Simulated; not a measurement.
# Sn: stress in a strained cell

Sn is deformed so: xy engineering shear strain of -2 %. What stress and forces result, by LAPW, PAW and all-electron datasets made for the crystal?

Computed with an electronic-structure code (DFT r²SCAN, scalar-relativistic, unless a step's input says otherwise).

### 1 The structure to begin with

It takes space group Im-3m (No. 229, cubic). The conventional cell has a = 3.789 Å, b = 3.789 Å, c = 3.789 Å, α = 90.00°, β = 90.00°, γ = 90.00°. Around Sn (site symmetry m-3m) lie 8 Sn at 3.28 Å.

Coordinates:

```cif
data_structure
_symmetry_space_group_name_H-M 'P 1'
_symmetry_Int_Tables_number 1
_cell_length_a 3.2816
_cell_length_b 3.2816
_cell_length_c 3.2816
_cell_angle_alpha 109.471
_cell_angle_beta 109.471
_cell_angle_gamma 109.471
_cell_volume 27.20
loop_
_atom_site_label
_atom_site_type_symbol
_atom_site_fract_x
_atom_site_fract_y
_atom_site_fract_z
_atom_site_occupancy
Sn1 Sn 0.00000 0.00000 0.00000 1
```

### 2 The deformed structure

Space group Im-3m before, Fmmm after.

### 3 All-electron LAPW

Input file input.yaml:

```yaml
crystal:
  lattice:
    - [-1.9135983374, 1.9135983374, 1.8946518192]
    - [1.9135983374, -1.9135983374, 1.8946518192]
    - [1.875705301, 1.875705301, -1.8946518192]
  atoms:
    - { symbol: Sn, position: [0.0, 0.0, 0.0] }
kpoints:
  mp_grid: { grid: [14, 14, 14] }
scf:
  occupations: { method: fermi_dirac, width: 0.08 }
hamiltonian:
  xc: r2scan
  pseudopotentials: { kind: all_electron, lapw: { basis_error: 0.0005 } }
output:
  forces: true
  stress: true
  eigenvalues: true
```

What it wrote (excerpt; [...] marks lines left out):

```text
LAPW: plane waves up to 7.036 Å⁻¹, error target 5.0e-4 eV per atom; small_component_spin mean_spin; Sn in spheres of 1.630 Å, 22 of its electrons in bands, Dirac shells []
[...]
Pseudopotentials: kind: all_electron
Pseudopotential: Sn, LAPW, valence charge 22, Koelling and Harmon's equation, gaussian nucleus
Functional definition: r2SCAN
[...]
Crystal: 1 atoms, lattice volume = 27.202 Å³
Basis set: ecut = 188.6060626813149 eV, 163 PW (Γ), exchange–correlation at level 3
Bands: 15, of which v1, the nominal top of the filled ones, is band 11 counted from 1 (10 counted from 0)
Symmetry: 8 space group operations
Space group: Fmmm (ITA 69), of the structure as read, at distance tolerance 3.0e-5 Å
k-points: 428 of 2744
[...]
SCF iter   1: F=—  HF=-168112.583666 eV  |F-HF|=—  |Δ(HF+E_count)|=         —  Δρ=4.96e-3  dr2=4.13e-3  dr2_τ=2.52e-3  ethr=1.86e-5  ⟨swp⟩=3.9  Hψ=47407  notcnv=0
[...]
the basis was enlarged: its passes take 271.2 KiB over the memory plan, 1 of 1 planned eigensolver slots
[...]
SCF iter   7: F=-168112.593883 eV  HF=-168112.593883 eV  |F-HF|=2.25e-8  |Δ(HF+E_count)|=   1.33e-7  Δρ=1.01e-5  dr2=3.52e-8  dr2_τ=2.98e-9  ethr=1.25e-9  ⟨swp⟩=3.0  Hψ=19448  notcnv=0
[...]
SCF converged after 7 iterations
Free energy (F): -168112.593883 eV
[...]
E sigma→0 (E₀):  -168112.588898 eV
Entropy (-TS):   -0.009970 eV (-9.970 meV/atom)
Fermi energy:    13.714241 eV
[...]
--- Forces (eV/Å), atoms counted from 1 ---
  atom   1  Sn     0.00000000     0.00000000     0.00000000
[...]
--- Stress (GPa, compression-positive) ---
       -0.511435       0.683600      -0.000000
        0.683600      -0.511435      -0.000000
       -0.000000      -0.000000      -0.444698
  P = ⅓ Tr σ = -0.4892 GPa (-4.892 kbar)
--- Band table (eV; the first three rows and the last of 428) ---
  k-point 0: bands = ["-119.3510", "-74.1003", "-74.0974", "-74.0951", "-8.6201", "-8.6109", "-8.6006", "-8.4612", "-8.4604", "2.0825", "21.9459", "22.1580", "22.3427", "26.4969", "26.6107"]
[...]
```

It took 35 s on 1 thread, shared host.

This run gives: pressure -0.49 GPa; no gap.

### 4 Frozen-core PAW

input.yaml, as its differences from that of step 3:

```diff
@@ -13,3 +13,3 @@
   xc: r2scan
-  pseudopotentials: { kind: all_electron, lapw: { basis_error: 0.0005 } }
+  pseudopotentials: { kind: paw }
 output:
@@ -18 +18,2 @@
   eigenvalues: true
+  efg: { contact_densities: true }
```

What it wrote (excerpt; [...] marks lines left out):

```text
Sn: output.efg is read without spin–orbit coupling, which moves field gradients at and beside such atoms by some per cent and up to a factor of two; PAW files take it under magnetization.noncollinear and magnetization.spin_orbit
[...]
Pseudopotentials: kind: paw
Pseudopotential: Sn, paw, valence charge 14, recommended cutoff 500 eV (meta_gga)
[... 1 set-up line as earlier in the session ...]
[...]
Crystal: 1 atoms, lattice volume = 27.202 Å³
Basis set: ecut = 500 eV, 679 PW (Γ), exchange–correlation on 100×100×96 points (64 copies of the dense FFT grid, shifted against one another)
Bands: 11, of which v1, the nominal top of the filled ones, is band 7 counted from 1 (6 counted from 0)
[... 2 set-up lines as earlier in the session ...]
k-points: 428 of 2744
[...]
SCF converged after 6 iterations
Free energy (F): -6038.402195 eV
[...]
E sigma→0 (E₀):  -6038.397210 eV
Entropy (-TS):   -0.009970 eV (-9.970 meV/atom)
Fermi energy:    10.774399 eV
[...]
--- Forces (eV/Å), atoms counted from 1 ---
  atom   1  Sn     0.00000000     0.00000000     0.00000000
[...]
--- Stress (GPa, compression-positive) ---
       -0.521563       0.682530      -0.000000
        0.682530      -0.521563      -0.000000
       -0.000000      -0.000000      -0.454593
  P = ⅓ Tr σ = -0.4992 GPa (-4.992 kbar)
--- PAW observables at the nuclei: V_zz in 10²¹ V/m², potentials from the cell's mean, atoms counted from 1 ---
  atom   1  Sn V_zz =    +1.138174   η = 0.8381   by run symmetry: allowed
            electrostatic potential = -8174.793696 V   contact ρ = 1235644.569049 e/Å³
--- Band table (eV; the first three rows and the last of 428) ---
  k-point 0: bands = ["-11.5550", "-11.5460", "-11.5359", "-11.3962", "-11.3953", "-0.8606", "19.0047", "19.2170", "19.4019", "23.5605", "23.6741"]
[...]
```

Run time: 17 s. Hardware: 1 thread, shared host.

Read from it: pressure -0.50 GPa; no gap; Vzz Sn 1.14 (η = 0.84) (10²¹ V/m²).

### 5 All-electron PAW on datasets made for the crystal

input.yaml, as its differences from that of step 4:

```diff
@@ -13,3 +13,3 @@
   xc: r2scan
-  pseudopotentials: { kind: paw }
+  pseudopotentials: { kind: all_electron, datasets: crystal }
 output:
```

What it wrote (excerpt; [...] marks lines left out):

```text
[...]
band count auto-derived: 12 (N_el = 14.0; filled up to band 7; 11 by the electrons, moments and atoms)
Sn: output.efg is read without spin–orbit coupling, which moves field gradients at and beside such atoms by some per cent and up to a factor of two; PAW files take it under magnetization.noncollinear and magnetization.spin_orbit
[...]
[... 1 set-up line as earlier in the session ...]
Pseudopotential: Sn, paw, valence charge 14, recommended cutoff 240 eV (normal), Koelling and Harmon's equation, gaussian nucleus
[... 1 set-up line as earlier in the session ...]
[...]
Crystal: 1 atoms, lattice volume = 27.202 Å³
Basis set: ecut = 240 eV, 225 PW (Γ), exchange–correlation on 72×72×72 points (27 copies of the dense FFT grid, shifted against one another)
Bands: 12, of which v1, the nominal top of the filled ones, is band 7 counted from 1 (6 counted from 0)
[... 1 set-up line as earlier in the session ...]
[...]
In the spheres:  the bands' charges fall short by 1.3e-6 e at most (sound up to 1e-3)
Fermi energy:    13.714280 eV
[...]
  The terms above E_closure are by the made datasets' own strengths, without shells solved beside the bands.
--- Forces (eV/Å), atoms counted from 1 ---
  atom   1  Sn     0.00000000    -0.00000000    -0.00000000
[...]
--- Stress (GPa, compression-positive) ---
       -0.509877       0.683453      -0.000000
        0.683453      -0.509877      -0.000000
       -0.000000      -0.000000      -0.443205
  P = ⅓ Tr σ = -0.4877 GPa (-4.877 kbar)
--- PAW observables at the nuclei: V_zz in 10²¹ V/m², potentials from the cell's mean, atoms counted from 1 ---
  atom   1  Sn V_zz =    +1.220969   η = 0.8405   by run symmetry: allowed
            electrostatic potential = -8174.688993 V   contact ρ = 1234272.065996 e/Å³
--- Band table (eV; the first three rows and the last of 428) ---
  k-point 0: bands = ["-8.6203", "-8.6110", "-8.6006", "-8.4613", "-8.4605", "2.0824", "21.9461", "22.1582", "22.3429", "26.4973"]
[...]
```

It took 36 s on 1 thread, shared host.

This run gives: pressure -0.49 GPa; no gap; Vzz Sn 1.22 (η = 0.84) (10²¹ V/m²).

### 6 Stress and forces compared

Stress (GPa, compression positive):

```tsv
method	xx	yy	zz	yz	xz	xy
LAPW	-0.51	-0.51	-0.44	0.00	0.00	0.68
PAW	-0.52	-0.52	-0.45	0.00	0.00	0.68
crystal datasets	-0.51	-0.51	-0.44	0.00	0.00	0.68
```

| method | pressure (GPa) | Vzz Sn (10²¹ V/m²) | SCF cycles, all passes | time |
| --- | --- | --- | --- | --- |
| LAPW | -0.49 | – | 7 | 35 s |
| PAW | -0.50 | 1.14 | 6 | 17 s |
| crystal datasets | -0.49 | 1.22 | 10 | 36 s |

### 7 Outcome

| quantity | value |
| --- | --- |
| pressure | LAPW -0.49, PAW -0.50, crystal datasets -0.49 GPa |
| largest shear or deviatoric stress (LAPW) | 0.68 GPa |

What this shows: The largest part of the stress beyond the pressure is 0.68 GPa in size, in the xy component. No run of the undeformed cell stands beside it, so the pressure holds what the given cell had before the change. PAW: stress within 0.01 GPa of LAPW. Crystal datasets: stress within 0.01 GPa of LAPW.
